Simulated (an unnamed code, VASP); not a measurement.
**VSe2 in two plane-wave programs**

One calculation is typed for both programs; each brings its own data sets and cutoff. How far apart do they land?

Program: the unnamed code. Level of theory: plane waves, with VASP 6.6.1 beside it; single point at LDA, DFT+U. Results are calculated unless marked as measured.

The database entry behind the starting cell differs from later determinations by our own check (c about 0.5 % long), so it need not match the best structure at ambient conditions.

### 1. The structure

It takes space group P-3m1 (No. 164, trigonal). Conventional cell: a = 3.355 Å, b = 3.355 Å, c = 6.134 Å, α = 90.00°, β = 90.00°, γ = 120.00°. Nearest to V lie 6 Se at 2.47 Å. Se has 3 V at 2.47 Å nearest. Farther neighbours and most contacts between anions are not listed.

As a file:

```cif
data_structure
_symmetry_space_group_name_H-M 'P-3m1'
_symmetry_Int_Tables_number 164
_cell_length_a 3.3550
_cell_length_b 3.3550
_cell_length_c 6.1340
_cell_angle_alpha 90.000
_cell_angle_beta 90.000
_cell_angle_gamma 120.000
_cell_volume 59.79
loop_
_atom_site_label
_atom_site_type_symbol
_atom_site_symmetry_multiplicity
_atom_site_Wyckoff_symbol
_atom_site_fract_x
_atom_site_fract_y
_atom_site_fract_z
_atom_site_occupancy
V1 V 1 a 0.00000 0.00000 0.00000 1
Se1 Se 2 d 0.33333 0.66667 0.25000 1
```

### 2. VASP: single point, LDA, DFT+U

A single point gives forces, pressure and levels at one fixed geometry, so differences don't come from the geometry; what else differs is listed under the comparison.

Lines of VASP's logs that name or quote its potential files are left out.

INCAR

```
SYSTEM = VSe2
PREC = Accurate
ENCUT = 400
EDIFF = 1E-06
NELM = 100
ISMEAR = -1
SIGMA = 0.05
LREAL = .FALSE.
ALGO = Normal
GGA = CA
NBANDS = 34
ISPIN = 2
MAGMOM = 2 -2 0 0 0 0
LDAU = .TRUE.
LDAUTYPE = 2
LDAUL = 2 -1
LDAUU = 4 0
LDAUJ = 0 0
LDAUPRINT = 1
LASPH = .TRUE.
LMAXMIX = 4
LORBIT = 11
LWAVE = .FALSE.
LCHARG = .FALSE.
KPAR = 8
ISIF = 2
```

POSCAR

```
VSe2
1.0
    3.3550000000      0.0000000000      0.0000000000
   -1.6775000000      2.9055152297      0.0000000000
    0.0000000000      0.0000000000     12.2680000000
V Se
2 4
Direct
    0.0000000000      0.0000000000      0.0000000000
    0.0000000000      0.0000000000      0.5000000000
    0.3333333333      0.6666666667      0.1250000000
    0.3333333333      0.6666666667      0.6250000000
    0.6666666667      0.3333333333      0.3750000000
    0.6666666667      0.3333333333      0.8750000000
```

KPOINTS

```
Automatic mesh
0
Gamma
8 8 2
0 0 0
```

Potentials, in the order of the species: V_sv and Se (PBE family, release 64).

Started as:

```
$ mpirun -np 8 vasp_std
```

Numbers of over 12 decimals in the logs are rounded to 6 here.

The log of the run:

```text
[banner, memory and clock lines left out]
running    8 mpi-ranks, on    1 nodes
 distrk:  each k-point on    1 cores,    8 groups
 distr:  one band on    1 cores,    1 groups

 POSCAR found type information on POSCAR V Se
 POSCAR found :  2 types and       6 ions
|                                                                             |
|           W    W    AA    RRRRR   N    N  II  N    N   GGGG   !!!           |
|           W    W   A  A   R    R  NN   N  II  NN   N  G    G  !!!           |
|           W    W  A    A  R    R  N N  N  II  N N  N  G       !!!           |
|           W WW W  AAAAAA  RRRRR   N  N N  II  N  N N  G  GGG   !            |
|           WW  WW  A    A  R   R   N   NN  II  N   NN  G    G                |
|           W    W  A    A  R    R  N    N  II  N    N   GGGG   !!!           |
|                                                                             |
|     For optimal performance we recommend to set                             |
|       NCORE = 2 up to number-of-cores-per-socket                            |
|     NCORE specifies how many cores store one orbital (NPAR=cpu/NCORE).      |
|     This setting can greatly improve the performance of VASP for DFT.       |
|     The default, NCORE=1 might be grossly inefficient on modern             |
|     multi-core architectures or massively parallel machines. Do your        |
|     Unfortunately you need to use the default for GW and RPA                |
|     calculations (for HF NCORE is supported but not extensively tested      |
|     yet).                                                                   |
|                                                                             |

|                                                                             |
|               ----> ADVICE to this user running VASP <----                  |
|                                                                             |
|     You enforced a specific xc type in the INCAR file but a different       |
|     [... a line on the potential file left out ...]
|     I HOPE YOU KNOW WHAT YOU ARE DOING!                                     |
|                                                                             |

 LDA part: xc-table for (Slater(with rela. corr.)+CA(PZ))
 , standard interpolation
 POSCAR, INCAR and KPOINTS ok, starting setup
 FFT: planning ... GRIDC
 FFT: planning ... GRID_SOFT
 FFT: planning ... GRID
 WAVECAR not read
 entering main loop
       N       E                     dE             d eps       ncg     rms          rms(c)
DAV:   1     0.432812847189E+03    0.43281E+03   -0.22045E+04  3112   0.116E+03
DAV:   2    -0.426222974412E+01   -0.43708E+03   -0.41874E+03  3066   0.354E+02
DAV:   3    -0.385243203198E+02   -0.34262E+02   -0.33179E+02  3398   0.907E+01
DAV:   4    -0.393931612652E+02   -0.86884E+00   -0.86617E+00  3218   0.134E+01
DAV:   5    -0.394026444923E+02   -0.94832E-02   -0.94802E-02  3228   0.160E+00    0.314E+01
DAV:   6    -0.423180316244E+02   -0.29154E+01   -0.54988E+01  3262   0.620E+01    0.348E+01
DAV:   7    -0.353554491543E+02    0.69626E+01   -0.80009E+01  3206   0.738E+01    0.154E+01
DAV:   8    -0.335048065090E+02    0.18506E+01   -0.80800E+00  2824   0.158E+01    0.771E+00
DAV:   9    -0.330787346400E+02    0.42607E+00   -0.13694E+00  3106   0.756E+00    0.227E+00
DAV:  10    -0.331258546299E+02   -0.47120E-01   -0.38294E-01  2992   0.314E+00    0.131E+00
DAV:  11    -0.331523316558E+02   -0.26477E-01   -0.82400E-02  3044   0.175E+00    0.833E-01
DAV:  12    -0.331738219050E+02   -0.21490E-01   -0.30234E-02  2828   0.100E+00    0.499E-01
DAV:  13    -0.331849915486E+02   -0.11170E-01   -0.21038E-02  2812   0.657E-01    0.357E-01
DAV:  14    -0.331882650245E+02   -0.32735E-02   -0.73408E-03  2930   0.400E-01    0.206E-01
DAV:  15    -0.331890312841E+02   -0.76626E-03   -0.26872E-03  3068   0.295E-01    0.846E-02
DAV:  16    -0.331892405336E+02   -0.20925E-03   -0.53906E-04  2868   0.144E-01    0.671E-02
DAV:  17    -0.331892326156E+02    0.79180E-05   -0.21891E-04  3090   0.111E-01    0.337E-02
DAV:  18    -0.331892470526E+02   -0.14437E-04   -0.50299E-05  3128   0.380E-02    0.180E-02
DAV:  19    -0.331892487171E+02   -0.16645E-05   -0.22914E-05  2880   0.251E-02    0.689E-03
DAV:  20    -0.331892490195E+02   -0.30233E-06   -0.15398E-06  1936   0.664E-03
   1 F= -.33189249E+02 E0= -.33184415E+02  d E =-.966838E-02  mag=     0.0000
```

Parts of OUTCAR (step 2):

```text
ion  position               nearest neighbor table
   1  0.000  0.000  0.000-   3 2.47   6 2.47   6 2.47   3 2.47   6 2.47   3 2.47
   2  0.000  0.000  0.500-   4 2.47   5 2.47   5 2.47   4 2.47   5 2.47   4 2.47
   3  0.333  0.667  0.125-   1 2.47   1 2.47   1 2.47
   4  0.333  0.667  0.625-   2 2.47   2 2.47   2 2.47
   5  0.667  0.333  0.375-   2 2.47   2 2.47   2 2.47
   6  0.667  0.333  0.875-   1 2.47   1 2.47   1 2.47

  LATTYP: Found a hexagonal cell.
 ALAT       =     3.3550000000
 C/A-ratio  =     3.6566318927

 Subroutine GETGRP returns: Found 12 space group operations
 (whereof 12 operations were pure point group operations)

The static configuration has the point symmetry D_3d.

 Found     20 irreducible k-points:

   k-points           NKPTS =     20   k-points in BZ     NKDIM =     20   number of bands    NBANDS=     34

   dimension x,y,z NGX =    24 NGY =   24 NGZ =   80
   dimension x,y,z NGXF=    48 NGYF=   48 NGZF=  160

   ENCUT  =  400.0 eV  29.40 Ry    5.42 a.u.   5.47  5.47 20.01*2*pi/ulx,y,z

   NELECT =      50.0000    total number of electrons

 k-points in reciprocal lattice and weights: Automatic mesh
   0.00000000  0.00000000  0.00000000       0.008
   0.12500000  0.00000000  0.00000000       0.047
   0.25000000  0.00000000  0.00000000       0.047
   0.37500000 -0.00000000  0.00000000       0.047
   0.50000000  0.00000000  0.00000000       0.023
   0.12500000  0.12500000  0.00000000       0.047
   0.25000000  0.12500000  0.00000000       0.094
   0.37500000  0.12500000  0.00000000       0.094
   0.25000000  0.25000000  0.00000000       0.047
[...]
0.25000000  0.25000000  0.50000000       0.047
   0.37500000  0.25000000  0.50000000       0.047

atom =   1  type =  1  l = 2

 onsite density matrix

spin component  1

  0.2652  0.0000  0.0000 -0.0548 -0.0000
  0.0000  0.3948 -0.0000 -0.0000 -0.0548
  0.0000 -0.0000  0.8065  0.0000  0.0000
 -0.0548 -0.0000  0.0000  0.3948  0.0000
 -0.0000 -0.0548  0.0000  0.0000  0.2652

spin component  2

  0.1703  0.0000  0.0000 -0.0942 -0.0000
  0.0000  0.2360 -0.0000 -0.0000 -0.0942
  0.0000 -0.0000  0.0637 -0.0000  0.0000
 -0.0942 -0.0000 -0.0000  0.2360  0.0000
 -0.0000 -0.0942  0.0000  0.0000  0.1703

 occupancies and eigenvectors

  o =  0.0637  v =  0.0000  0.0000  0.0000  0.0000  0.0000  0.0000 -0.0000  1.0000  0.0000 -0.0000      0.0000  0.0000  0.0000  0.0000  0.0000  0.0000  0.0000  0.0000  0.0000  0.0000
  o =  0.1034  v =  0.0000  0.0000  0.0000  0.0000  0.0000 -0.8152  0.0002  0.0000 -0.5791  0.0003      0.0000  0.0000  0.0000  0.0000  0.0000  0.0000  0.0000  0.0000  0.0000  0.0000
  o =  0.1034  v =  0.0000  0.0000  0.0000  0.0000  0.0000  0.0003  0.5791  0.0000  0.0002  0.8152      0.0000  0.0000  0.0000  0.0000  0.0000  0.0000  0.0000  0.0000  0.0000  0.0000
  o =  0.2451  v =  0.9391 -0.0000  0.0000  0.3437 -0.0000  0.0000  0.0000  0.0000  0.0000  0.0000      0.0000  0.0000  0.0000  0.0000  0.0000  0.0000  0.0000  0.0000  0.0000  0.0000
  o =  0.2451  v = -0.0000 -0.3437  0.0000 -0.0000 -0.9391  0.0000  0.0000  0.0000  0.0000  0.0000      0.0000  0.0000  0.0000  0.0000  0.0000  0.0000  0.0000  0.0000  0.0000  0.0000
  o =  0.3030  v =  0.0000  0.0000  0.0000  0.0000  0.0000 -0.5791 -0.0000 -0.0000  0.8152  0.0000      0.0000  0.0000  0.0000  0.0000  0.0000  0.0000  0.0000  0.0000  0.0000  0.0000
  o =  0.3030  v =  0.0000  0.0000  0.0000  0.0000  0.0000 -0.0000  0.8152 -0.0000  0.0000 -0.5791      0.0000  0.0000  0.0000  0.0000  0.0000  0.0000  0.0000  0.0000  0.0000  0.0000
  o =  0.4148  v = -0.3437 -0.0000 -0.0000  0.9391  0.0000  0.0000  0.0000  0.0000  0.0000  0.0000      0.0000  0.0000  0.0000  0.0000  0.0000  0.0000  0.0000  0.0000  0.0000  0.0000
  o =  0.4148  v =  0.0000 -0.9391 -0.0000 -0.0000  0.3437  0.0000  0.0000  0.0000  0.0000  0.0000      0.0000  0.0000  0.0000  0.0000  0.0000  0.0000  0.0000  0.0000  0.0000  0.0000
  o =  0.8065  v =  0.0000 -0.0000  1.0000  0.0000  0.0000  0.0000  0.0000  0.0000  0.0000  0.0000      0.0000  0.0000  0.0000  0.0000  0.0000  0.0000  0.0000  0.0000  0.0000  0.0000

atom =   2  type =  1  l = 2

 onsite density matrix

spin component  1

spin component  2

  0.2652  0.0000  0.0000 -0.0548 -0.0000
  0.0000  0.3948 -0.0000 -0.0000 -0.0548
  0.0000 -0.0000  0.8065 -0.0000  0.0000
 -0.0548 -0.0000 -0.0000  0.3948  0.0000
[...]
o =  0.1034  v = -0.8152  0.0001  0.0000 -0.5791  0.0001  0.0000  0.0000  0.0000  0.0000  0.0000      0.0000  0.0000  0.0000  0.0000  0.0000  0.0000  0.0000  0.0000  0.0000  0.0000
  o =  0.1034  v =  0.0001  0.5791  0.0000  0.0001  0.8152  0.0000  0.0000  0.0000  0.0000  0.0000      0.0000  0.0000  0.0000  0.0000  0.0000  0.0000  0.0000  0.0000  0.0000  0.0000
  o =  0.2451  v =  0.0000  0.0000  0.0000  0.0000  0.0000 -0.9391  0.0000  0.0000 -0.3437 -0.0000      0.0000  0.0000  0.0000  0.0000  0.0000  0.0000  0.0000  0.0000  0.0000  0.0000
  o =  0.2451  v =  0.0000  0.0000  0.0000  0.0000  0.0000  0.0000  0.3437 -0.0000 -0.0000  0.9391      0.0000  0.0000  0.0000  0.0000  0.0000  0.0000  0.0000  0.0000  0.0000  0.0000
  o =  0.3030  v = -0.5791 -0.0000 -0.0000  0.8152  0.0000  0.0000  0.0000  0.0000  0.0000  0.0000      0.0000  0.0000  0.0000  0.0000  0.0000  0.0000  0.0000  0.0000  0.0000  0.0000
  o =  0.3030  v = -0.0000  0.8152 -0.0000  0.0000 -0.5791  0.0000  0.0000  0.0000  0.0000  0.0000      0.0000  0.0000  0.0000  0.0000  0.0000  0.0000  0.0000  0.0000  0.0000  0.0000
  o =  0.4148  v =  0.0000  0.0000  0.0000  0.0000  0.0000 -0.3437 -0.0000 -0.0000  0.9391  0.0000      0.0000  0.0000  0.0000  0.0000  0.0000  0.0000  0.0000  0.0000  0.0000  0.0000
  o =  0.4148  v =  0.0000  0.0000  0.0000  0.0000  0.0000  0.0000  0.9391  0.0000  0.0000 -0.3437      0.0000  0.0000  0.0000  0.0000  0.0000  0.0000  0.0000  0.0000  0.0000  0.0000
  o =  0.8065  v =  0.0000  0.0000  0.0000  0.0000  0.0000  0.0000 -0.0000  1.0000  0.0000  0.0000      0.0000  0.0000  0.0000  0.0000  0.0000  0.0000  0.0000  0.0000  0.0000  0.0000

 average (electrostatic) potential at core
       1 -75.6558       2 -75.6558       3 -52.6138       4 -52.6138       5 -52.6138
       6 -52.6138

 E-fermi :   5.4035

 spin component 1
 k-point     1 :       0.0000    0.0000    0.0000
  band No.  band energies     occupation
    ...
     19       3.1031      1.00000
     20       3.8598      1.00000
     21       4.8672      0.99998
     22       4.8672      0.99998
     23       4.9363      0.99991
     24       5.9045      0.00004
     25       5.9045      0.00004
     26       6.0911      0.00000
     27       6.0911      0.00000
     28       6.3045      0.00000
    ...

 k-point     2 :       0.1250    0.0000    0.0000
  band No.  band energies     occupation
    ...
     21       4.2867      1.00000
     22       4.3967      1.00000
     23       4.5021      1.00000
     24       5.0181      0.99955
     25       5.1836      0.98783
     26       5.7663      0.00070
     27       6.2519      0.00000
     28       6.4445      0.00000
     29       6.9251      0.00000
     30       7.4954      0.00000
    ...

 k-point     3 :       0.2500    0.0000    0.0000
  band No.  band energies     occupation
    ...
     21       3.3951      1.00000
     22       4.0079      1.00000
     23       4.0969      1.00000
     24       4.3026      1.00000
     25       4.4797      1.00000
     26       5.5881      0.02432
     27       6.0882      0.00000
     28       6.2232      0.00000
     29       7.0074      0.00000
     30       7.1552      0.00000
    ...

 k-point     4 :       0.3750   -0.0000    0.0000
  band No.  band energies     occupation
    ...
     21       3.0813      1.00000
     22       3.2458      1.00000
     23       3.8993      1.00000
     24       3.9928      1.00000
     25       4.2241      1.00000
     26       5.4431      0.31152
     27       5.8152      0.00027
     28       5.9135      0.00004
     29       7.0592      0.00000
     30       7.5268      0.00000
    ...

 k-point     5 :       0.5000    0.0000    0.0000
  band No.  band energies     occupation
    ...
     21       2.9283      1.00000
     22       3.5463      1.00000
     23       3.6085      1.00000
     24       3.9512      1.00000
     25       4.2580      1.00000
     26       5.4391      0.32895
     27       5.7074      0.00228
     28       5.7522      0.00093
     29       7.0178      0.00000
     30       7.8326      0.00000
    ...

 k-point     6 :       0.1250    0.1250    0.0000
  band No.  band energies     occupation
    ...
     21       3.3778      1.00000
     22       3.6704      1.00000
     23       4.1106      1.00000
     24       4.3132      1.00000
     25       4.7406      1.00000
     26       5.7621      0.00077
     27       6.1489      0.00000
     28       6.5613      0.00000
     29       6.8489      0.00000
     30       7.4697      0.00000
    ...

  Total        1.9601111      1.9601111      0.1134403     -0.0000000      0.0000000      0.0000000
  in kB       26.2604288     26.2604288      1.5198066     -0.0000000      0.0000000      0.0000000
  external PRESSURE =      18.0135547 kB  Pullay stress =       0.0000000 kB

  energy-cutoff  :      400.00
  volume of cell :      119.59
      direct lattice vectors                 reciprocal lattice vectors
     3.355000000  0.000000000  0.000000000     0.298062593  0.172086518  0.000000000
    -1.677500000  2.905515230  0.000000000     0.000000000  0.344173037  0.000000000
     0.000000000  0.000000000 12.268000000     0.000000000  0.000000000  0.081512879

 POSITION                                       TOTAL-FORCE (eV/Angst)
 -----------------------------------------------------------------------------------
      0.00000      0.00000      0.00000         0.000000      0.000000     -0.000000
      0.00000      0.00000      6.13400         0.000000      0.000000     -0.000000
     -0.00000      1.93701      1.53350         0.000000     -0.000000      0.159360
     -0.00000      1.93701      7.66750         0.000000     -0.000000      0.159360
      1.67750      0.96851      4.60050        -0.000000      0.000000     -0.159360
      1.67750      0.96851     10.73450        -0.000000      0.000000     -0.159360
 -----------------------------------------------------------------------------------
    total drift:                               -0.000000      0.000000      0.000000

  FREE ENERGIE OF THE ION-ELECTRON SYSTEM (eV)
  ---------------------------------------------------
  free  energy   TOTEN  =       -33.1892490195 eV

  energy  without entropy=      -33.1795806432  energy(sigma->0) =      -33.18441483

 total charge
# of ion       s       p       d       tot
------------------------------------------
    1        2.260   6.241   2.975  11.476
    2        2.260   6.241   2.975  11.476
    3        1.483   2.348   0.048   3.878
    4        1.483   2.348   0.048   3.878
    5        1.483   2.348   0.048   3.878
    6        1.483   2.348   0.048   3.878
--------------------------------------------------
tot         10.453  21.872   6.141  38.465

 magnetization (x)
# of ion       s       p       d       tot
------------------------------------------
    1        0.014   0.005   1.245   1.264
    2       -0.014  -0.005  -1.245  -1.264
    3       -0.002  -0.111   0.005  -0.108
    4        0.002   0.111  -0.005   0.108
    5        0.002   0.111  -0.005   0.108
    6       -0.002  -0.111   0.005  -0.108
--------------------------------------------------
tot          0.000  -0.000   0.000   0.000

[... 1 further part left out ...]
```

The magnetic state follows from one typed start and may not be the lowest.

(Part 1 of 2 ends here.)

[Lines on the potential files, build, host, timing and source positions are cut from VASP's logs without a mark.]

[Logs are printed without paths, hosts, clocks, repeated set-up lines and the standing remarks that a program may print on its own settings, such as how far it seeks lower states.]

[Hosts, paths, dates, database ids (printed as entryN), source tags and the programs' standing remarks are cut or masked in the printed files.]
